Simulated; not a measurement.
Geometry optimisation: input, command and trajectory.

```yaml
crystal:
  lattice:
    - [5.727912321, 5.727912321, 5.727912321]
    - [-5.727912321, 5.727912321, -5.727912321]
    - [-5.727912321, -5.727912321, 5.727912321]
  atoms:
    - { symbol: Al, position: [0.5096293726, 0.7529841497, 0.7529841497] }
    - { symbol: Al, position: [0.4970158503, 0.5066452229, 0.0] }
    - { symbol: Al, position: [0.7433547771, 0.4933547771, 0.7403706274] }
    - { symbol: Al, position: [0.4489592213, 0.1989592213, 0.1989592213] }
    - { symbol: Al, position: [0.7566452229, 0.2470158503, 0.0] }
    - { symbol: Al, position: [0.0029841497, 0.2596293726, 0.7529841497] }
    - { symbol: Al, position: [0.4970158503, 0.0, 0.5066452229] }
    - { symbol: Al, position: [0.7566452229, 0.0, 0.2470158503] }
    - { symbol: Al, position: [0.0510407787, 0.0, 0.0] }
    - { symbol: Al, position: [0.25, 0.0, 0.8010407787] }
    - { symbol: Al, position: [0.7433547771, 0.7403706274, 0.4933547771] }
    - { symbol: Al, position: [0.0029841497, 0.7529841497, 0.2596293726] }
    - { symbol: Al, position: [0.25, 0.8010407787, 0.0] }
    - { symbol: Al, position: [-0.0096293726, 0.4933547771, 0.4933547771] }
    - { symbol: Al, position: [0.25, 0.5066452229, 0.2470158503] }
    - { symbol: Al, position: [0.25, 0.2470158503, 0.5066452229] }
    - { symbol: As, position: [0.7659997696, 0.0, 0.0] }
    - { symbol: As, position: [0.75, 0.75, 0.25] }
    - { symbol: As, position: [-0.0141415721, 0.7358584279, 0.0] }
    - { symbol: As, position: [0.7340002304, 0.4840002304, 0.4840002304] }
    - { symbol: As, position: [0.0, 0.5, 0.25] }
    - { symbol: As, position: [0.25, 0.5159997696, 0.0] }
    - { symbol: As, position: [0.75, 0.25, 0.75] }
    - { symbol: As, position: [0.0, 0.25, 0.5] }
    - { symbol: As, position: [0.25, 0.2641415721, 0.2641415721] }
    - { symbol: As, position: [0.5141415721, 0.2641415721, 0.0] }
    - { symbol: As, position: [-0.0141415721, 0.0, 0.7358584279] }
    - { symbol: As, position: [0.25, 0.0, 0.5159997696] }
    - { symbol: As, position: [0.5141415721, 0.0, 0.2641415721] }
    - { symbol: As, position: [0.25, 0.7358584279, 0.7358584279] }
    - { symbol: As, position: [0.5, 0.75, 0.5] }
    - { symbol: As, position: [0.5, 0.5, 0.75] }
    - { symbol: O, position: [0.25, 0.0, 0.0] }
  host:
    lattice:
      - [0.0, 2.8639561605, 2.8639561605]
      - [2.8639561605, 0.0, 2.8639561605]
      - [2.8639561605, 2.8639561605, 0.0]
    atoms:
      - { symbol: Al, position: [0.0, 0.0, 0.0] }
      - { symbol: As, position: [0.75, 0.75, 0.75] }
total_charge: -2
basis:
  ecutwfc: 420
  xc_grid: 2
kpoints:
  mp_grid: { grid: [2, 2, 2], shift: [0.5, 0.5, 0.5] }
hamiltonian:
  xc: pbe
scf:
  occupations: { method: gaussian, width: 0.01 }
output:
  forces: true
  stress: false
  eigenvalues: true
  charged_corrections:
    defect_position: [0.25, 0.0, 0.0]
    epsilon: [[11.5641, 0.0, 0.0], [0.0, 11.5641, 0.0], [0.0, 0.0, 11.5641]]
  write_density: true
  write_potential: true
  elf: true
  volumetric_format: npy
relax:
  adjacent_minimum: "off"
  f_tol: 0.025
  max_steps: 45
```

```bash
dft run input.yaml --threads 4 --pin off --max-ram 6144MiB --backend cpu --events-out ev --progress --plain --runs-dir out
```

All numbers below come from an electronic-structure code, DFT PBE, scalar-relativistic, plane waves, PAW.

The cell holds a point defect: O interstitial, charge −2.

Of 4 frames 4 are shown, positions in Å and forces in eV/Å; the SCF threshold varies from step to step.

```xyz
33
Lattice="5.7279 5.7279 5.7279 -5.7279 5.7279 -5.7279 -5.7279 -5.7279 5.7279" Properties=species:S:1:pos:R:3:forces:R:3 pbc="T T T" step=1 free_energy_over_end_meV_per_atom=0.82
Al   -5.7069    2.9191    2.9191   -0.1565   -0.0242   -0.0242
Al   -0.0552    5.7489   -0.0552    0.0242   -0.1565    0.0242
Al   -2.8088    2.8430    5.6728   -0.0242    0.1565    0.0242
Al    0.2924    2.5716    2.5716   -0.1308    0.1308    0.1308
Al    2.9191    5.7489    2.9191   -0.0242   -0.1565   -0.0242
Al   -5.7831   -2.8088    2.8430    0.0242   -0.0242    0.1565
Al   -0.0552   -0.0552    5.7489    0.0242    0.0242   -0.1565
Al    2.9191    2.9191    5.7489   -0.0242   -0.0242   -0.1565
Al    0.2924    0.2924    0.2924   -0.1308   -0.1308   -0.1308
Al   -3.1563   -3.1563    6.0203    0.1308    0.1308   -0.1308
Al   -2.8088    5.6728    2.8430   -0.0242    0.0242    0.1565
Al   -5.7831    2.8430   -2.8088    0.0242    0.1565   -0.0242
Al   -3.1563    6.0203   -3.1563    0.1308   -0.1308    0.1308
Al   -5.7069   -0.0552   -0.0552   -0.1565    0.0242    0.0242
Al   -2.8849    2.9191   -0.0552    0.1565   -0.0242    0.0242
Al   -2.8849   -0.0552    2.9191    0.1565    0.0242   -0.0242
As    4.3876    4.3876    4.3876    0.0664    0.0664    0.0664
As   -1.4320    7.1599    1.4320    0.0000    0.0000    0.0000
As   -4.2959    4.1339   -4.2959    0.0000    0.0009    0.0000
As   -1.3403    4.2043    4.2043    0.0664   -0.0664   -0.0664
As   -4.2959    1.4320   -1.4320    0.0000    0.0000    0.0000
As   -1.5236    4.3876   -1.5236   -0.0664    0.0664   -0.0664
As   -1.4320    1.4320    7.1599    0.0000    0.0000    0.0000
As   -4.2959   -1.4320    1.4320    0.0000    0.0000    0.0000
As   -1.5940    1.4320    1.4320    0.0009    0.0000    0.0000
As    1.4320    4.4579    1.4320    0.0000   -0.0009    0.0000
As   -4.2959   -4.2959    4.1339    0.0000    0.0000    0.0009
As   -1.5236   -1.5236    4.3876   -0.0664   -0.0664    0.0664
As    1.4320    1.4320    4.4579    0.0000    0.0000   -0.0009
As   -6.9979    1.4320    1.4320   -0.0009    0.0000    0.0000
As   -4.2959    4.2959    1.4320    0.0000    0.0000    0.0000
As   -4.2959    1.4320    4.2959    0.0000    0.0000    0.0000
O     1.4320    1.4320    1.4320    0.0000    0.0000    0.0000
33
Lattice="5.7279 5.7279 5.7279 -5.7279 5.7279 -5.7279 -5.7279 -5.7279 5.7279" Properties=species:S:1:pos:R:3:forces:R:3 pbc="T T T" step=2 free_energy_over_end_meV_per_atom=0.15
Al   -5.7265    2.9200    2.9200    0.0349   -0.0209   -0.0209
Al   -0.0561    5.7293   -0.0561    0.0209    0.0349    0.0209
Al   -2.8079    2.8625    5.6718   -0.0209   -0.0349    0.0209
Al    0.2881    2.5759    2.5759   -0.0412    0.0412    0.0412
Al    2.9200    5.7293    2.9200   -0.0209    0.0349   -0.0209
Al   -5.7840   -2.8079    2.8625    0.0209   -0.0209   -0.0349
Al   -0.0561   -0.0561    5.7293    0.0209    0.0209    0.0349
Al    2.9200    2.9200    5.7293   -0.0209   -0.0209    0.0349
Al    0.2881    0.2881    0.2881   -0.0412   -0.0412   -0.0412
Al   -3.1520   -3.1520    6.0160    0.0412    0.0412   -0.0412
Al   -2.8079    5.6718    2.8625   -0.0209    0.0209   -0.0349
Al   -5.7840    2.8625   -2.8079    0.0209   -0.0349   -0.0209
Al   -3.1520    6.0160   -3.1520    0.0412   -0.0412    0.0412
Al   -5.7265   -0.0561   -0.0561    0.0349    0.0209    0.0209
Al   -2.8654    2.9200   -0.0561   -0.0349   -0.0209    0.0209
Al   -2.8654   -0.0561    2.9200   -0.0349    0.0209   -0.0209
As    4.4052    4.4052    4.4052   -0.0314   -0.0314   -0.0314
As   -1.4320    7.1599    1.4320    0.0000    0.0000    0.0000
As   -4.2959    4.1406   -4.2959    0.0000    0.0071    0.0000
As   -1.3227    4.1866    4.1866   -0.0314    0.0314    0.0314
As   -4.2959    1.4320   -1.4320    0.0000    0.0000    0.0000
As   -1.5413    4.4052   -1.5413    0.0314   -0.0314    0.0314
As   -1.4320    1.4320    7.1599    0.0000    0.0000    0.0000
As   -4.2959   -1.4320    1.4320    0.0000    0.0000    0.0000
As   -1.5873    1.4320    1.4320    0.0071    0.0000    0.0000
As    1.4320    4.4513    1.4320    0.0000   -0.0071    0.0000
As   -4.2959   -4.2959    4.1406    0.0000    0.0000    0.0071
As   -1.5413   -1.5413    4.4052    0.0314    0.0314   -0.0314
As    1.4320    1.4320    4.4513    0.0000    0.0000   -0.0071
As   -7.0046    1.4320    1.4320   -0.0071    0.0000    0.0000
As   -4.2959    4.2959    1.4320    0.0000    0.0000    0.0000
As   -4.2959    1.4320    4.2959    0.0000    0.0000    0.0000
O     1.4320    1.4320    1.4320    0.0000    0.0000    0.0000
33
Lattice="5.7279 5.7279 5.7279 -5.7279 5.7279 -5.7279 -5.7279 -5.7279 5.7279" Properties=species:S:1:pos:R:3:forces:R:3 pbc="T T T" step=3 free_energy_over_end_meV_per_atom=0.02
Al   -5.7237    2.9165    2.9165    0.0058   -0.0031   -0.0031
Al   -0.0526    5.7321   -0.0526    0.0031    0.0058    0.0031
Al   -2.8114    2.8597    5.6753   -0.0031   -0.0058    0.0031
Al    0.2854    2.5785    2.5785   -0.0300    0.0300    0.0300
Al    2.9165    5.7321    2.9165   -0.0031    0.0058   -0.0031
Al   -5.7805   -2.8114    2.8597    0.0031   -0.0031   -0.0058
Al   -0.0526   -0.0526    5.7321    0.0031    0.0031    0.0058
Al    2.9165    2.9165    5.7321   -0.0031   -0.0031    0.0058
Al    0.2854    0.2854    0.2854   -0.0300   -0.0300   -0.0300
Al   -3.1494   -3.1494    6.0133    0.0300    0.0300   -0.0300
Al   -2.8114    5.6753    2.8597   -0.0031    0.0031   -0.0058
Al   -5.7805    2.8597   -2.8114    0.0031   -0.0058   -0.0031
Al   -3.1494    6.0133   -3.1494    0.0300   -0.0300    0.0300
Al   -5.7237   -0.0526   -0.0526    0.0058    0.0031    0.0031
Al   -2.8682    2.9165   -0.0526   -0.0058   -0.0031    0.0031
Al   -2.8682   -0.0526    2.9165   -0.0058    0.0031   -0.0031
As    4.3972    4.3972    4.3972    0.0007    0.0007    0.0007
As   -1.4320    7.1599    1.4320    0.0000    0.0000    0.0000
As   -4.2959    4.1417   -4.2959    0.0000   -0.0042    0.0000
As   -1.3307    4.1947    4.1947    0.0007   -0.0007   -0.0007
As   -4.2959    1.4320   -1.4320    0.0000    0.0000    0.0000
As   -1.5333    4.3972   -1.5333   -0.0007    0.0007   -0.0007
As   -1.4320    1.4320    7.1599    0.0000    0.0000    0.0000
As   -4.2959   -1.4320    1.4320    0.0000    0.0000    0.0000
As   -1.5862    1.4320    1.4320   -0.0042    0.0000    0.0000
As    1.4320    4.4502    1.4320    0.0000    0.0042    0.0000
As   -4.2959   -4.2959    4.1417    0.0000    0.0000   -0.0042
As   -1.5333   -1.5333    4.3972   -0.0007   -0.0007    0.0007
As    1.4320    1.4320    4.4502    0.0000    0.0000    0.0042
As   -7.0057    1.4320    1.4320    0.0042    0.0000    0.0000
As   -4.2959    4.2959    1.4320    0.0000    0.0000    0.0000
As   -4.2959    1.4320    4.2959    0.0000    0.0000    0.0000
O     1.4320    1.4320    1.4320    0.0000    0.0000    0.0000
33
Lattice="5.7279 5.7279 5.7279 -5.7279 5.7279 -5.7279 -5.7279 -5.7279 5.7279" Properties=species:S:1:pos:R:3:forces:R:3 pbc="T T T" step=4 free_energy_over_end_meV_per_atom=0.00
Al   -5.7228    2.9160    2.9160    0.0016   -0.0015   -0.0015
Al   -0.0520    5.7330   -0.0520    0.0015    0.0016    0.0015
Al   -2.8119    2.8589    5.6759   -0.0015   -0.0016    0.0015
Al    0.2827    2.5813    2.5813   -0.0035    0.0035    0.0035
Al    2.9160    5.7330    2.9160   -0.0015    0.0016   -0.0015
Al   -5.7799   -2.8119    2.8589    0.0015   -0.0015   -0.0016
Al   -0.0520   -0.0520    5.7330    0.0015    0.0015    0.0016
Al    2.9160    2.9160    5.7330   -0.0015   -0.0015    0.0016
Al    0.2827    0.2827    0.2827   -0.0035   -0.0035   -0.0035
Al   -3.1466   -3.1466    6.0106    0.0035    0.0035   -0.0035
Al   -2.8119    5.6759    2.8589   -0.0015    0.0015   -0.0016
Al   -5.7799    2.8589   -2.8119    0.0015   -0.0016   -0.0015
Al   -3.1466    6.0106   -3.1466    0.0035   -0.0035    0.0035
Al   -5.7228   -0.0520   -0.0520    0.0016    0.0015    0.0015
Al   -2.8691    2.9160   -0.0520   -0.0016   -0.0015    0.0015
Al   -2.8691   -0.0520    2.9160   -0.0016    0.0015   -0.0015
As    4.3961    4.3961    4.3961    0.0030    0.0030    0.0030
As   -1.4320    7.1599    1.4320    0.0000    0.0000    0.0000
As   -4.2959    4.1412   -4.2959    0.0000    0.0015    0.0000
As   -1.3318    4.1958    4.1958    0.0030   -0.0030   -0.0030
As   -4.2959    1.4320   -1.4320    0.0000    0.0000    0.0000
As   -1.5321    4.3961   -1.5321   -0.0030    0.0030   -0.0030
As   -1.4320    1.4320    7.1599    0.0000    0.0000    0.0000
As   -4.2959   -1.4320    1.4320    0.0000    0.0000    0.0000
As   -1.5867    1.4320    1.4320    0.0015    0.0000    0.0000
As    1.4320    4.4507    1.4320    0.0000   -0.0015    0.0000
As   -4.2959   -4.2959    4.1412    0.0000    0.0000    0.0015
As   -1.5321   -1.5321    4.3961   -0.0030   -0.0030    0.0030
As    1.4320    1.4320    4.4507    0.0000    0.0000   -0.0015
As   -7.0052    1.4320    1.4320   -0.0015    0.0000    0.0000
As   -4.2959    4.2959    1.4320    0.0000    0.0000    0.0000
As   -4.2959    1.4320    4.2959    0.0000    0.0000    0.0000
O     1.4320    1.4320    1.4320    0.0000    0.0000    0.0000
```

The run took 30 s on 4 threads of Intel(R) Xeon(R) Platinum 8488C (Sapphire Rapids), with other jobs on the host, peak memory 1.7 GiB.